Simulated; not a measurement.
# Na2BeF4 — coordination and ²³Na quadrupole coupling

Cell: an entry of the Crystallography Open Database (COD) whose atoms were relaxed with PBE, the cell held.

Space group P2_1/c (No. 14); a = 5.5590, b = 8.0703, c = 8.8983 Å, β = 118.71°.

```csv
site,Wyckoff,site symmetry,x,y,z
Na1,4e,1,0.9111,0.1560,0.6255
Na5,4e,1,0.6447,0.0130,0.8653
Be,4e,1,0.2523,0.3038,0.9610
F13,4e,1,0.7112,0.5674,0.8990
F17,4e,1,0.0108,0.1833,0.9308
F21,4e,1,0.1734,0.3928,0.7901
F25,4e,1,0.4837,0.8054,0.9792
```

One atom of each set is listed.

Computed with an electronic-structure code: DFT, PBE, plane waves and PAW, scalar-relativistic, 420 eV cutoff, Γ-centred 5×3×3 k-points, Fermi–Dirac smearing 0.02 eV.

Q(²³Na) = 104.0 mb.

Problem. Order the Na environments from the weakest to the strongest quadrupole coupling.
A. Na5: 6 F at 2.27–2.48 Å
B. Na1: 7 F at 2.27–2.53 Å

Solution. A (1.05 MHz, η = 0.85), B (1.44 MHz, η = 0.67).

Like point charges on the first shell alone (each adding as 1/d³) would give the same order.

The run behind this (28 atoms in its input) took 2.8 min of wall time on one thread of Arm Neoverse V1, with a peak memory of 0.93 GiB. The host was shared, so the time is rough. The program was a development build.
